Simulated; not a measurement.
AlIr:

```xyz
2
Lattice="2.9946 0.0000 0.0000 0.0000 2.9946 0.0000 0.0000 0.0000 2.9946" Properties=species:S:1:pos:R:3 pbc="T T T"
Ir    1.4973    1.4973    1.4973
Al    0.0000    0.0000    0.0000
```

The cell comes from a database or a generator and needn't be the stable form of this composition.

Base run:

```yaml
Program: an electronic-structure code
Functional: r2SCAN0
Potentials_or_basis: built-in PAW
Cutoff: "500 eV (not typed: the program's choice for these potentials)"
k_mesh: 5 × 5 × 5
Occupations: fermi-dirac, width 0.05 eV
Spin: no spin polarisation
```

Its results: pressure -6.9 GPa.

**Question.** The run is repeated on the same cell with these changes: functional from r2SCAN0 to HSE03; cutoff from 500 eV (not typed: the program's choice for these potentials) to 420 eV (not typed: the program's choice for these potentials). What comes out?

**Answer.** Pressure -2.9 GPa.

Caveats: some runs use coarse meshes; the PAW data sets come from PBE, with cores solved anew for the run's functional, which leaves a small shift of forces and pressure; the thresholds are loose for stress.

Wall-clock times with 2 atoms in the input: r2SCAN0 single point, 11 s on 2 threads of Arm Neoverse V1; HSE03 band structure, 29 s on one NVIDIA H100 GPU, with 2 threads of AMD EPYC 7R13 (Zen 3). The times give a sense of scale, and aren't a controlled comparison. The hosts were shared, and the program was a development build.
